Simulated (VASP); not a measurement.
# Ga2O3 (C2/m) in VASP: further runs

The runs below take Ga2O3 through single point, with PBE.

Program: VASP 6.6.1. These are calculated values, not measurements. Logs are shortened: lines on timing, memory, paths and dates and some standing lists are left out, and cuts for length are marked.

## Step 1: Starting point

The structure is monoclinic, space group C2/m (No. 12). Conventional cell: a = 12.214 Å, b = 3.037 Å, c = 5.798 Å, α = 90.00°, β = 103.83°, γ = 90.00°. Ga (site symmetry m) is surrounded by 6 O at 1.94 to 2.07 Å. Ga (site symmetry m) is surrounded by 4 O at 1.83 to 1.86 Å. O (site symmetry m) has 3 Ga at 1.83 to 1.94 Å as nearest neighbours. O (site symmetry m) is surrounded by 4 Ga at 1.86 to 2.07 Å. O (site symmetry m) has 3 Ga at 1.83 to 1.94 Å as nearest neighbours.

## Step 2: Single point, PBE

INCAR reads:

```
PREC = Accurate
ENCUT = 520
EDIFF = 1E-7
ISMEAR = 0
SIGMA = 0.05
LREAL = F
LASPH = T
NELM = 100
ALGO = Normal
ISIF = 2
LWAVE = F
LCHARG = F
GGA = PE
ADDGRID = F
```

KPOINTS reads:

```
Automatic mesh
0
Gamma
  5 5 3
```

POSCAR reads:

```
Ga2O3
1.0
    6.1070000000     -1.5185500000      0.0000000000
    6.1070000000      1.5185500000      0.0000000000
   -1.3859888959      0.0000000000      5.6300087380
Ga O
4 6
Direct
    0.3413400000      0.3413400000      0.6859800000
    0.6586600000      0.6586600000      0.3140200000
    0.9095000000      0.9095000000      0.2054000000
    0.0905000000      0.0905000000      0.7946000000
    0.5041000000      0.5041000000      0.7434000000
    0.4959000000      0.4959000000      0.2566000000
    0.8267000000      0.8267000000      0.4368000000
    0.1733000000      0.1733000000      0.5632000000
    0.8355000000      0.8355000000      0.8902000000
    0.1645000000      0.1645000000      0.1098000000
```

Potentials or basis: VASP PAW PBE potentials, release 64 (Ga_d, O).

Started as:

```sh
> cat potpaw_PBE.64/Ga_d/POTCAR potpaw_PBE.64/O/POTCAR > POTCAR
> mpirun -np 1 vasp_std > vasp.out
```

OUTCAR:

```text
PREC = Accurate
   ENCUT = 520
   EDIFF = 1E-7
   ISMEAR = 0
   LREAL = F
   LASPH = T
   NELM = 100
   ISIF = 2
   GGA = PE

 Found     24 irreducible k-points:

 Following reciprocal coordinates:
            Coordinates               Weight
  0.000000  0.000000  0.000000      1.000000
  0.200000 -0.000000 -0.000000      4.000000
  0.400000 -0.000000 -0.000000      4.000000
  0.200000  0.200000 -0.000000      2.000000
  0.400000  0.200000 -0.000000      4.000000
 -0.400000  0.200000  0.000000      4.000000
   k-points           NKPTS =     24   k-points in BZ     NKDIM =     24   number of bands    NBANDS=     52
   number of dos      NEDOS =    301   number of ions     NIONS =     10
   total plane-waves  NPLWV = 110592
   dimension x,y,z NGX =    48 NGY =   48 NGZ =   48
   dimension x,y,z NGXF=    96 NGYF=   96 NGZF=   96
   ions per type =               4   6
   NGX,Y,Z   is equivalent  to a cutoff of  12.68, 12.68, 13.76 a.u.
   NGXF,Y,Z  is equivalent  to a cutoff of  25.36, 25.36, 27.53 a.u.
 SYSTEM =  unknown system
   PREC   = accura    normal or accurate (medium, high low for compatibility)
   ISTART =      0    job   : 0-new  1-cont  2-samecut
   ICHARG =      2    charge: 1-file 2-atom 10-const
   ISPIN  =      1    spin polarized calculation?
   LNONCOLLINEAR =      F non collinear calculations
   LSORBIT =      F    spin-orbit coupling
   LASPH  =      T    aspherical Exc in radial PAW
   ENCUT  =  520.0 eV  38.22 Ry    6.18 a.u.  11.70 11.70 10.78*2*pi/ulx,y,z
   NELM   =    100;   NELMIN=  2; NELMDL= -5     # of ELM steps
   EDIFF  = 0.1E-06   stopping-criterion for ELM
   LREAL  =      F    real-space projection
   EDIFFG = 0.1E-05   stopping-criterion for IOM
   NSW    =      0    number of steps for IOM
   IBRION =     -1    ionic relax: 0-MD 1-quasi-New 2-CG
   NFREE  =      0    steps in history (QN), initial steepest desc. (CG)
   ISIF   =      2    stress and relaxation
   ISYM   =      2    0-nonsym 1-usesym 2-fastsym
   POTIM  = 0.5000    time-step for ionic-motion
   TEBEG  =    0.0;   TEEND  =   0.0 temperature during run
   PSTRESS=    0.0 pullay stress
   NELECT =      88.0000    total number of electrons
   NUPDOWN=      -1.0000    fix difference up-down
   EMIN   =  10.00;   EMAX   =-10.00  energy-range for DOS
   EFERMI =   0.00;   METHOD = LEGACY
   ISMEAR =     0;   SIGMA  =   0.05  broadening in eV -4-tet -1-fermi 0-gaus
   EFERMI_NEDOS =   21; number of points for ismear=-14 and -15
   IALGO  =     38    algorithm
   IMIX   =      4    mixing-type and parameters
     AMIX     =   0.40;   BMIX     =  1.00
     AMIX_MAG =   1.60;   BMIX_MAG =  1.00
  volume/ion in A,a.u.               =      10.44        70.47
  Fermi-wavevector in a.u.,A,eV,Ry     =   1.546335  2.922150 32.533613  2.391153
  Thomas-Fermi vector in A             =   2.651586
   LORBIT       =      0    0 simple, 1 ext, 2 COOP (PROOUT), +10 PAW based schemes
   GGA     = PE    functional components
   LHFCALC =     F    Hartree Fock is set to
   AEXX    =    0.0000 exact exchange contribution
   IVDW    =     0    specifies the selected vdW correction
   LEPSILON=     F    determine dielectric tensor
   LRPA    =     F    only Hartree local field effects (RPA)
 non-spin polarized calculation
 Gauss-broadening in eV      SIGMA  =   0.05
  energy-cutoff  :      520.00
  volume of cell :      104.42
 maximum number of plane-waves:      2840
   NGX = 23   NGY = 23   NGZ = 21

 number of electron      88.0000020 magnetization

 Free energy of the ion-electron system (eV)
  ---------------------------------------------------
  ext. energy  EPLUGINS =         0.00000000
  ---------------------------------------------------
  free energy    TOTEN  =       -59.49964910 eV

  energy without entropy =      -59.49964910  energy(sigma->0) =      -59.49964910

 E-fermi :   4.0904     XC(G=0): -11.6433

 val. band max:        3.8783378684   @ k =   0.0000   0.0000   0.0000
 cond. band min:       6.3204723733   @ k =   0.0000   0.0000   0.0000
 fundamental gap:      2.4421345050
 Fermi energy:         4.0903575265

 k-point     1 :       0.0000    0.0000    0.0000
  band No.  band energies     occupation
      1     -15.0572      2.00000
      2     -13.8901      2.00000
      3     -13.8559      2.00000
      4     -13.7336      2.00000
      5     -13.2609      2.00000
      6     -13.2461      2.00000
[... 44 lines left out ...]
     51      13.3134      0.00000
     52      13.3886      0.00000

 k-point     2 :       0.2000   -0.0000   -0.0000
  band No.  band energies     occupation
      1     -14.7573      2.00000
      2     -13.8377      2.00000
      3     -13.7770      2.00000
      4     -13.5733      2.00000
      5     -13.2663      2.00000
      6     -13.2471      2.00000
[... 44 lines left out ...]
     51      13.5242      0.00000
     52      14.1940      0.00000

 k-point     3 :       0.4000   -0.0000   -0.0000
  band No.  band energies     occupation
      1     -14.1028      2.00000
      2     -13.7297      2.00000
      3     -13.6206      2.00000
      4     -13.5168      2.00000
      5     -13.2478      2.00000
      6     -13.2444      2.00000
[... 44 lines left out ...]
     51      13.7493      0.00000
     52      14.0624      0.00000

 k-point     4 :       0.2000    0.2000   -0.0000
  band No.  band energies     occupation
      1     -14.9837      2.00000
      2     -14.1093      2.00000
      3     -13.8819      2.00000
      4     -13.5709      2.00000
      5     -13.2671      2.00000
      6     -13.2455      2.00000
[... 44 lines left out ...]
     51      13.1740      0.00000
     52      13.6466      0.00000

 k-point     5 :       0.4000    0.2000   -0.0000
  band No.  band energies     occupation
      1     -14.6292      2.00000
      2     -14.0980      2.00000
      3     -13.7632      2.00000
      4     -13.4759      2.00000
      5     -13.2665      2.00000
      6     -13.2459      2.00000
[... 44 lines left out ...]
     51      13.5179      0.00000
     52      14.1679      0.00000

 k-point     6 :      -0.4000    0.2000    0.0000
  band No.  band energies     occupation
      1     -13.9969      2.00000
      2     -13.8536      2.00000
      3     -13.5865      2.00000
      4     -13.5463      2.00000
      5     -13.2444      2.00000
      6     -13.2420      2.00000
[... 44 lines left out ...]
     51      13.9115      0.00000
     52      14.2236      0.00000

 [... further k-points ...]

------------------------ aborting loop because EDIFF is reached ----------------------------------------

  FORCE on cell =-STRESS in cart. coord.  units (eV):
  Direction    XX          YY          ZZ          XY          YZ          ZX
  --------------------------------------------------------------------------------------
  -------------------------------------------------------------------------------------
  Total        6.4567537      7.1605434      6.2985042      0.0000000      0.0000000      0.1059630
  in kB       99.0669339    109.8652840     96.6388888      0.0000000      0.0000000      1.6258068
  external PRESSURE =     101.8570356 kB  Pullay stress =       0.0000000 kB

 VOLUME and BASIS-vectors are now :
 -----------------------------------------------------------------------------
  energy-cutoff  :      520.00
  volume of cell :      104.42
      direct lattice vectors                 reciprocal lattice vectors
     6.107000000 -1.518550000  0.000000000     0.081873260 -0.329261467  0.020155462
     6.107000000  1.518550000  0.000000000     0.081873260  0.329261467  0.020155462
    -1.385988896  0.000000000  5.630008738     0.000000000  0.000000000  0.177619618

 POSITION                                       TOTAL-FORCE (eV/Angst)
 -----------------------------------------------------------------------------------
      3.21837      0.00000      3.86207         0.032503      0.000000     -0.058493
      7.60965      0.00000      1.76794        -0.032503      0.000000      0.058493
     10.82395      0.00000      1.15640        -0.108921      0.000000     -0.069479
      0.00406      0.00000      4.47360         0.108921      0.000000      0.069479
      5.12673      0.00000      4.18535        -0.163761      0.000000     -0.056041
      5.70128      0.00000      1.44466         0.163761      0.000000      0.056041
      9.49191      0.00000      2.45919         0.032104      0.000000      0.047080
      1.33610      0.00000      3.17082        -0.032104      0.000000     -0.047080
      8.97099      0.00000      5.01183        -0.222371      0.000000      0.100819
      1.85702      0.00000      0.61817         0.222371      0.000000     -0.100819
 -----------------------------------------------------------------------------------
    total drift:                                0.000000      0.000000      0.000000

  FREE ENERGIE OF THE ION-ELECTRON SYSTEM (eV)
  ---------------------------------------------------
  free  energy   TOTEN  =       -59.4996490998 eV

  energy  without entropy=      -59.4996490998  energy(sigma->0) =      -59.49964910
```

Wall time 2.5 min (1 thread of AMD EPYC 9R45 (Zen 5), shared host); peak memory 0.32 GiB.

These settings aren't checked as converged: the numbers below hold their error.

What came out:

```
Free energy            : -59.4996 eV
Pressure               : 10.2 GPa
Largest force          : 0.244 eV/Å
Band gap on the k mesh : 2.44 eV, direct
```

Caveat: the k mesh is coarse (spacing up to 0.43 Å⁻¹), so the values aren't converged.

## Step 3: Single point, PBE

INCAR: that of step 2 with these lines changed.

```diff
@@ -1,3 +1,3 @@
 PREC = Accurate
-ENCUT = 520
+ENCUT = 280
 EDIFF = 1E-7
```

KPOINTS reads:

```
Automatic mesh
0
Gamma
  8 8 4
```

POSCAR is that of step 2.

Potentials or basis: VASP PAW PBE potentials, release 64 (Ga_d, O).

Started as:

```sh
> cat potpaw_PBE.64/Ga_d/POTCAR potpaw_PBE.64/O/POTCAR > POTCAR
> mpirun -np 1 vasp_std > vasp.out
```

It took 2.7 min on 1 thread of AMD EPYC 9R45 (Zen 5), shared host; peak memory 0.24 GiB.

The run converged, but a check on its numbers failed (symmetry, net force, bounds or a known fault of this set-up), so they aren't taken as properties of the crystal.

Caveat: the cutoff lies under the usual one of these potentials, so the numbers hold a large basis-set error; the pressure on the cell as given is tens of GPa.

## Step 4: Single point, PBE

INCAR: that of step 3 with these lines changed.

```diff
@@ -1,3 +1,3 @@
 PREC = Accurate
-ENCUT = 280
+ENCUT = 650
 EDIFF = 1E-7
```

KPOINTS reads:

```
Automatic mesh
0
Gamma
  5 5 3
```

POSCAR is that of step 3.

Started as:

```sh
> cat potpaw_PBE.64/Ga_d/POTCAR potpaw_PBE.64/O/POTCAR > POTCAR
> mpirun -np 1 vasp_std > vasp.out
```

Wall time 3.4 min (1 thread of AMD EPYC 9R45 (Zen 5), shared host); peak memory 0.4 GiB.

The run converged, but some of its settings lie outside the range that counts as converged, so its numbers aren't taken as properties of the crystal.

What came out:

* Free energy: -59.5278 eV
* Pressure: 9.8 GPa
* Largest force: 0.243 eV/Å
* Band gap on the k mesh: 2.44 eV, direct

Caveat: the k mesh is coarse (spacing up to 0.43 Å⁻¹), so the values aren't converged.

## Step 5: For comparison

An earlier run on the cell as given: functional PBE; potentials or basis VASP PAW PBE potentials, release 64 (Ga_d, O); cutoff 520 eV; k mesh 9 × 9 × 5; occupations fermi-dirac, width 0.05 eV; no spin polarisation.

* Pressure: 10.2 GPa
* Largest force: 0.245 eV/Å
* Band gap on the k mesh: 2.42 eV, indirect (least direct gap 2.44 eV)
